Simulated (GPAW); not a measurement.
# TiBr2 (P-3m1) in GPAW: convergence with k mesh

Aim: find how far k mesh must go before the results for TiBr2 settle, at PBE. This setting moves, with any that are tied to it; all else stays.

Program: GPAW 26.7.0. These are calculated values, not measurements. Logs are shortened: lines on timing, memory, paths and dates and some standing lists are left out, and cuts for length are marked. The log counts tension as positive stress, the text compression.

### Step 1. The structure

Symmetry: P-3m1, No. 164, trigonal system. Conventional cell: a = 3.629 Å, b = 3.629 Å, c = 6.492 Å, α = 90.00°, β = 90.00°, γ = 120.00°. Br (site symmetry 3m) has 3 Ti at 2.65 Å as nearest neighbours. Around Ti (site symmetry -3m) lie 6 Br at 2.65 Å.

### Step 2. With k mesh 2 × 2 × 1

File run.py:

```python
from ase.dft.bandgap import bandgap
from ase.io import read, write
from ase.units import GPa
from gpaw import GPAW, PW

atoms = read('POSCAR')

calc = GPAW(mode=PW(600),
            xc='PBE',
            kpts={'size': (2, 2, 1), 'gamma': True},
            occupations={'name': 'fermi-dirac', 'width': 0.05},
            nbands=25,
            convergence={'density': 1e-05, 'energy': 1e-05},
            maxiter=100,
            txt='gpaw.txt')
atoms.calc = calc
energy = atoms.get_potential_energy()
forces = atoms.get_forces()
stress = atoms.get_stress()
calc.write('gs.gpw')
write('result.traj', atoms)
print(f'Energy: {energy:.6f} eV')
print('Forces (eV/A):')
print(forces.round(4))
print('Stress (GPa):', (stress / GPa).round(3))
print('Fermi level:', round(calc.get_fermi_level(), 4), 'eV')
print(f'Gap: {bandgap(calc)[0]:.4f} eV, direct: {bandgap(calc, direct=True)[0]:.4f} eV')
```

File POSCAR:

```
TiBr2
1.0
    3.6290000000      0.0000000000      0.0000000000
   -1.8145000000      3.1428061903      0.0000000000
    0.0000000000      0.0000000000      6.4920000000
Br Ti
2 1
Direct
    0.6666666667      0.3333333333      0.7500000000
    0.3333333333      0.6666666667      0.2500000000
    0.0000000000      0.0000000000      0.0000000000
```

Potentials or basis: GPAW PAW data sets (gpaw-data 1.2.1), pw.

On the command line:

```bash
OMP_NUM_THREADS=1 python run.py
```

It took 3.8 s on 1 thread of AMD EPYC 9R14 (Zen 4), shared host; peak memory 0.16 GiB.

What came out:

- Free energy: -12.8263 eV
- Pressure: -0.3 GPa
- Largest force: 0.296 eV/Å
- Band gap on the k mesh: 0.06 eV, direct

### Step 3. With k mesh 3 × 3 × 2

run.py: that of step 2 with these lines changed.

```diff
@@ -9,3 +9,3 @@
             xc='PBE',
-            kpts={'size': (2, 2, 1), 'gamma': True},
+            kpts={'size': (3, 3, 2), 'gamma': True},
             occupations={'name': 'fermi-dirac', 'width': 0.05},
```

POSCAR is that of step 2.

Potentials or basis: GPAW PAW data sets (gpaw-data 1.2.1), pw.

On the command line:

```bash
OMP_NUM_THREADS=1 python run.py
```

Wall time 5.7 s (1 thread of AMD EPYC 9R14 (Zen 4), shared host); peak memory 0.17 GiB.

What came out:

```
Free energy            : -13.0904 eV
Pressure               : -1.5 GPa
Largest force          : 0.252 eV/Å
Band gap on the k mesh : none (metal or under the smearing width)
```

### Step 4. With k mesh 4 × 4 × 2

run.py: that of step 3 with these lines changed.

```diff
@@ -9,3 +9,3 @@
             xc='PBE',
-            kpts={'size': (3, 3, 2), 'gamma': True},
+            kpts={'size': (4, 4, 2), 'gamma': True},
             occupations={'name': 'fermi-dirac', 'width': 0.05},
```

POSCAR is that of step 3.

On the command line:

```bash
OMP_NUM_THREADS=1 python run.py
```

Wall time 6.8 s (1 thread of AMD EPYC 9R14 (Zen 4), shared host); peak memory 0.17 GiB.

What came out:

```
Free energy            : -12.9254 eV
Pressure               : -0.9 GPa
Largest force          : 0.116 eV/Å
Band gap on the k mesh : none (metal or under the smearing width)
```

### Step 5. With k mesh 5 × 5 × 3

run.py: that of step 4 with these lines changed.

```diff
@@ -9,3 +9,3 @@
             xc='PBE',
-            kpts={'size': (4, 4, 2), 'gamma': True},
+            kpts={'size': (5, 5, 3), 'gamma': True},
             occupations={'name': 'fermi-dirac', 'width': 0.05},
```

POSCAR is that of step 4.

On the command line:

```bash
OMP_NUM_THREADS=1 python run.py
```

It took 8.9 s on 1 thread of AMD EPYC 9R14 (Zen 4), shared host; peak memory 0.17 GiB.

Results (log left out):

* Free energy: -12.9369 eV
* Pressure: -0.9 GPa
* Largest force: 0.083 eV/Å
* Band gap on the k mesh: none (metal or under the smearing width)

### Step 6. With k mesh 6 × 6 × 3

run.py: that of step 5 with these lines changed.

```diff
@@ -9,3 +9,3 @@
             xc='PBE',
-            kpts={'size': (5, 5, 3), 'gamma': True},
+            kpts={'size': (6, 6, 3), 'gamma': True},
             occupations={'name': 'fermi-dirac', 'width': 0.05},
```

POSCAR is that of step 5.

Potentials or basis: GPAW PAW data sets (gpaw-data 1.2.1), pw.

On the command line:

```bash
OMP_NUM_THREADS=1 python run.py
```

Run time: 12 s. Hardware: 1 thread of AMD EPYC 9R14 (Zen 4), shared host; peak memory 0.18 GiB.

It converged, with:

- Free energy: -12.9693 eV
- Pressure: -1.0 GPa
- Largest force: 0.074 eV/Å
- Band gap on the k mesh: none (metal or under the smearing width)

### Step 7. With k mesh 8 × 8 × 4

run.py: that of step 6 with these lines changed.

```diff
@@ -9,3 +9,3 @@
             xc='PBE',
-            kpts={'size': (6, 6, 3), 'gamma': True},
+            kpts={'size': (8, 8, 4), 'gamma': True},
             occupations={'name': 'fermi-dirac', 'width': 0.05},
```

POSCAR is that of step 6.

On the command line:

```bash
OMP_NUM_THREADS=1 python run.py
```

Run time: 22 s. Hardware: 1 thread of AMD EPYC 9R14 (Zen 4), shared host; peak memory 0.21 GiB.

The run converged. Its results:

```yaml
Free_energy: -12.9573 eV
Pressure: -0.9 GPa
Largest_force: 0.078 eV/Å
Band_gap_on_the_k_mesh: none (metal or under the smearing width)
```

### Step 8. With k mesh 9 × 9 × 5

run.py: that of step 7 with these lines changed.

```diff
@@ -9,3 +9,3 @@
             xc='PBE',
-            kpts={'size': (8, 8, 4), 'gamma': True},
+            kpts={'size': (9, 9, 5), 'gamma': True},
             occupations={'name': 'fermi-dirac', 'width': 0.05},
```

POSCAR is that of step 7.

On the command line:

```bash
OMP_NUM_THREADS=1 python run.py
```

It took 30 s on 1 thread of AMD EPYC 9R14 (Zen 4), shared host; peak memory 0.23 GiB.

The run converged. Its results:

| Property | Result |
| --- | --- |
| Free energy | -12.9555 eV |
| Pressure | -0.9 GPa |
| Largest force | 0.074 eV/Å |
| Band gap on the k mesh | none (metal or under the smearing width) |

### Step 9. With k mesh 11 × 11 × 6

run.py: that of step 8 with these lines changed.

```diff
@@ -9,3 +9,3 @@
             xc='PBE',
-            kpts={'size': (9, 9, 5), 'gamma': True},
+            kpts={'size': (11, 11, 6), 'gamma': True},
             occupations={'name': 'fermi-dirac', 'width': 0.05},
```

POSCAR is that of step 8.

Potentials or basis: GPAW PAW data sets (gpaw-data 1.2.1), pw.

On the command line:

```bash
OMP_NUM_THREADS=1 python run.py
```

gpaw.txt:

```text
__  _  _
 | _ |_)|_||  |
 |__||  | ||/\| - 26.7.0

Input parameters:
  mode=PW(ecut=600.0),
  convergence={'density': 1e-05, 'energy': 1e-05},
  kpts=MonkhorstPack(size=(11, 11, 6), gamma=True),
  maxiter=100,
  nbands=25,
  occupations=Occupations(name='fermi-dirac', width=0.05),
  xc=XC(name='PBE')

Diagonalizing LCAO Hamiltonian
Converting LCAO to pw mode

            Br

         Br

       Ti

Atoms  # Å, Bohr magnetons
|   | symbol |         x |        y |        z |    initial magnetic moments |
|---|--------|-----------|----------|----------|-----------------------------|
| 0 |     Br |  1.814500 | 1.047602 | 4.869000 | ( 0.0000,  0.0000,  0.0000) |
| 1 |     Br | -0.000000 | 2.095204 | 1.623000 | ( 0.0000,  0.0000,  0.0000) |
| 2 |     Ti |  0.000000 | 0.000000 | 0.000000 | ( 0.0000,  0.0000,  0.0000) |

Unit cell  # Å
| periodic |         x |        y |        z |  lengths |     angles |
|----------|-----------|----------|----------|----------|------------|
|      yes |  3.629000 | 0.000000 | 0.000000 | 3.629000 |  90.000000 |
|      yes | -1.814500 | 3.142806 | 0.000000 | 3.629000 |  90.000000 |
|      yes |  0.000000 | 0.000000 | 6.492000 | 6.492000 | 120.000000 |

Number of symmetries: 12
Symmetry operations  # r_c * U_cc + t_c -> r_c
|    | kind |            matrix            |
|----|------|------------------------------|
|  0 |  σ   |  1, 1, 0,  0,-1, 0,  0, 0, 1 |
|  1 |  S6  |  1, 1, 0, -1, 0, 0,  0, 0,-1 |
|  2 |  E   |  1, 0, 0,  0, 1, 0,  0, 0, 1 |
|  3 |  C2  |  1, 0, 0, -1,-1, 0,  0, 0,-1 |
|  4 |  C2  |  0, 1, 0,  1, 0, 0,  0, 0,-1 |
|  5 |  C3  |  0, 1, 0, -1,-1, 0,  0, 0, 1 |
|  6 |  S6  |  0,-1, 0,  1, 1, 0,  0, 0,-1 |
|  7 |  σ   |  0,-1, 0, -1, 0, 0,  0, 0, 1 |
|  8 |  σ   | -1, 0, 0,  1, 1, 0,  0, 0, 1 |
|  9 |  i   | -1, 0, 0,  0,-1, 0,  0, 0,-1 |
| 10 |  C3  | -1,-1, 0,  1, 0, 0,  0, 0, 1 |
| 11 |  C2  | -1,-1, 0,  0, 1, 0,  0, 0,-1 |

BZ-sampling:
  Number of BZ points: 726
  Number of IBZ points: 84

  Monkhorst-Pack size: [11, 11, 6]
  Monkhorst-Pack shift: [0.0, 0.0, 0.08333333333333333]

K-points  # in reciprocal-cell coordinates
|     |                                coordinates |     weight |
[... 85 lines left out ...]
    Using partial waves for Ti as LCAO basis

Reference energy: -165028.509740  # eV

eigensolver:
  PPCG
  Converge bands: occupied
  niter=2

density mixing:
  MSR1-Mixer
  Pratt-step length: 0.05
  Maximum mixing coefficient: 0.75
  Old densities: 10
  SVD Regularization: 0.005
  Good broyden scale: 1.0
  Trust region scale: 1.0
  Backstep threshold: 4.0
  History deletion threshold: 6.0
  Fourier metric: weight=20.0, sigma=0.015

occupation numbers:
  Fermi-Dirac:
    width: 0.0500  # eV

poisson solver:
  ecut: 4800.0  # eV

xc functional:
  name: PBE with 2 nearest neighbor stencil

convergence criteria:
[... 6 lines left out ...]
|iter     | |      energy | eigst |  dens |
|---------|-|-------------|-------|-------|
|iter:   1| |  -13.056175 | -0.00 |       |
|iter:   2| |  -13.020727 | -2.14 | -1.38 |
|iter:   3| |  -12.946720 | -2.55 | -1.44 |
|iter:   4| |  -12.948601 | -3.48 | -1.75 |
|iter:   5| |  -12.951187 | -3.85 | -2.10 |
|iter:   6| |  -12.951351 | -5.01 | -2.84 |
|iter:   7| |  -12.951352c| -6.32 | -3.38 |
|iter:   8| |  -12.951354c| -6.76 | -3.80 |
|iter:   9| |  -12.951354c| -7.59c| -4.58 |
|iter:  10| |  -12.951354c| -8.09c| -5.05c|

Converged in 10 steps
Energy contributions relative to reference atoms: (reference = -165028.509740)

Energy contributions:
  Kinetic:          15.935319
  Coulomb:         -15.134385
  Zero:             -0.106054
  External:          0.000000
  Xc:              -13.634082
  Entropy:          -0.024304
  Spinorbit:         0.000000
  ----------------------------
  Free energy:     -12.963506
  Extrapolated:    -12.951354

dipole moment: (-5.733775, -9.931190, -20.514561)  # |e|*Ang

Fermi level: 5.949
Eigenvalues  # (at kpt = [0.000, 0.000, 0.000])
| band index |      eig [eV] | occ [0-2] |
|------------|---------------|-----------|
|          0 |       -51.857 |     2.000 |
|        ... |               |           |
|          7 |         1.596 |     2.000 |
|          8 |         1.596 |     2.000 |
|          9 |         2.193 |     2.000 |
|         10 |         2.748 |     2.000 |
|         11 |         2.748 |     2.000 |
|         12 |         5.746 |     1.966 |
[... 8 lines left out ...]
|         21 |        14.475 |     0.000 |
|         22 |        15.039 |     0.000 |
|        ... |               |           |
|         24 |        16.169 |     0.000 |

No gap
No difference between direct/indirect transitions

Forces  # eV/Ang
|       x |       y |        z |
|---------|---------|----------|
| 0.00000 | 0.00000 |  0.08354 |  # Br   0
| 0.00000 | 0.00000 | -0.08354 |  # Br   1
| 0.00000 | 0.00000 |  0.00000 |  # Ti   2

Stress tensor  # eV/Ang^3
|        x |        y |         z |
|----------|----------|-----------|
| 0.011727 | 0.000000 |  0.000000 |
| 0.000000 | 0.011727 |  0.000000 |
| 0.000000 | 0.000000 | -0.005469 |

# Writing to gs.gpw (mode='')
```

stdout:

```text
Energy: -12.951354 eV
Forces (eV/A):
[[ 0.      0.      0.0835]
 [ 0.      0.     -0.0835]
 [ 0.      0.      0.    ]]
Stress (GPa): [ 1.879  1.879 -0.876  0.     0.     0.   ]
Fermi level: 5.9491 eV
Gap: 0.0000 eV, direct: 0.0000 eV
```

Wall time 49 s (1 thread of AMD EPYC 9R14 (Zen 4), shared host); peak memory 0.28 GiB.

Results:

```yaml
Free_energy: -12.9635 eV
Pressure: -1.0 GPa
Largest_force: 0.084 eV/Å
Band_gap_on_the_k_mesh: none (metal or under the smearing width)
```

### Step 10. Result

```tsv
k mesh	energy less the tightest run, at zero smearing (meV/atom)	pressure (GPa)	largest force (eV/Å)	gap on the mesh (eV)	SCF cycles	CPU time (s)	peak memory (GiB)
2 × 2 × 1	49.25	-0.33	0.296	0.056	11	3.7	0.16
3 × 3 × 2	-45.45	-1.49	0.252	0.000	10	5.7	0.17
4 × 4 × 2	15.57	-0.87	0.116	0.000	10	6.8	0.17
5 × 5 × 3	10.98	-0.90	0.083	0.000	10	8.9	0.17
6 × 6 × 3	-1.77	-1.01	0.074	0.000	10	12	0.18
8 × 8 × 4	2.94	-0.92	0.078	0.000	10	22	0.21
9 × 9 × 5	3.93	-0.92	0.074	0.000	10	30	0.23
11 × 11 × 6	0.00	-0.96	0.084	0.000	10	49	0.28
```

Against the tightest run, the pressure stays within 0.1 GPa from 4 × 4 × 2 on; the gap on the mesh stays within 0.01 eV from 3 × 3 × 2 on. Not settled before the last step: the energy (to 1 meV/atom), the largest force (to 0.005 eV/Å). Meshes of other sizes hit other points, so gaps and Fermi surfaces needn't settle smoothly. The tightest run that finished is the yardstick and may itself not be fully converged.

Caveats: the cell's inner coordinates are idealised or old, which leaves forces on the atoms; this functional lacks dispersion, which binds the layers, so the pressure and a relaxed spacing across them are unreliable; semilocal functionals often make such compounds metallic where correlation or magnetic order opens a gap, which also shifts bond lengths.
